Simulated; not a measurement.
La2MgTiO6 (P2_1/c) from a database structure, relaxed with r2SCAN. Space group P2_1/c (No. 14), monoclinic; a = 5.558 Å, b = 5.587 Å, c = 9.624 Å, β = 125.2° in the conventional setting, 12.21 Å³ an atom. Around La lie 8 O at 2.40–2.80 Å; around Mg lie 6 O at 2.07 Å; around Ti lie 6 O at 1.96–1.97 Å; around O lie 1 Ti at 1.96 Å and 1 Mg at 2.07 Å and 2 La at 2.40–2.56 Å; around O lie 1 Ti at 1.97 Å and 1 Mg at 2.07 Å and 3 La at 2.44–2.80 Å; around O lie 1 Ti at 1.96 Å and 1 Mg at 2.07 Å and 3 La at 2.44–2.80 Å.

```
La Mg Ti O
1.0
     5.55799    0.00000    0.00002
     0.00000    5.58651    0.00000
    -5.54485    0.00000    7.86642
La Mg Ti O
4 2 2 12
Direct
  0.25639 0.46788 0.74951
  0.74361 0.96788 0.75049
  0.74361 0.53212 0.25049
  0.25639 0.03212 0.24951
  0.00000 0.50000 0.00000
  0.00000 0.00000 0.50000
  0.50000 0.00000 0.00000
  0.50000 0.50000 0.50000
  0.82074 0.51717 0.74294
  0.17926 0.01717 0.75706
  0.17926 0.48283 0.25706
  0.82074 0.98283 0.24294
  0.33386 0.27856 0.04218
  0.66614 0.77856 0.45782
  0.66614 0.72144 0.95782
  0.33386 0.22144 0.54218
  0.73604 0.20893 0.95942
  0.26396 0.70893 0.54058
  0.26396 0.79107 0.04058
  0.73604 0.29107 0.45942
```

The questions ask for values computed with an electronic-structure code on this geometry. Calculated for a static, non-magnetic cell.

Question: What gap does r2SCAN give, and where are the band edges?

Answer: r2SCAN gives a direct gap of 3.68 eV at Γ.

Question: What does PBE give for the gap (6×6×4 mesh)?

Answer: The PBE gap is direct at Γ: 3.26 eV. The gap differs by -0.42 eV from r2SCAN's.

Question: What does PBE+SOC give for the gap (6×6×4 mesh)?

Answer: PBE+SOC gives a direct gap of 3.25 eV at Γ. Spin-orbit coupling itself accounts for -0.01 eV. The gap differs by -0.43 eV from r2SCAN's.

Question: How does the gap change from r2SCAN to HSE06 (4×4×2)?

Answer: With HSE06 the gap is 4.94 eV and direct, at Γ. The gap differs by +1.26 eV from r2SCAN's.

Question: How does the gap change from r2SCAN to PBE0 (4×4×2)?

Answer: With PBE0 the gap is 5.70 eV and direct, at Γ. The gap differs by +2.02 eV from r2SCAN's.

Only the levels marked +SOC include spin-orbit coupling.

The meshes of the hybrids are coarse, so their gaps aren't converged to the digits shown.

Timing: 7 timed runs behind this (inputs of 20 atoms) needed 35 s to 3 min of wall time each (median 55 s), on one NVIDIA H100 GPU, with 2 threads of AMD EPYC 7R13 (Zen 3). Among them: PBE relaxation, 35 s; r2SCAN single point, 48 s; PBE band structure, 54 s; r2SCAN relaxation, 68 s; PBE0 single point, 2.6 min; HSE06 single point, 3 min. The times give a sense of scale, and aren't a controlled comparison. The hosts were shared, so the times are rough. The program was a development build.
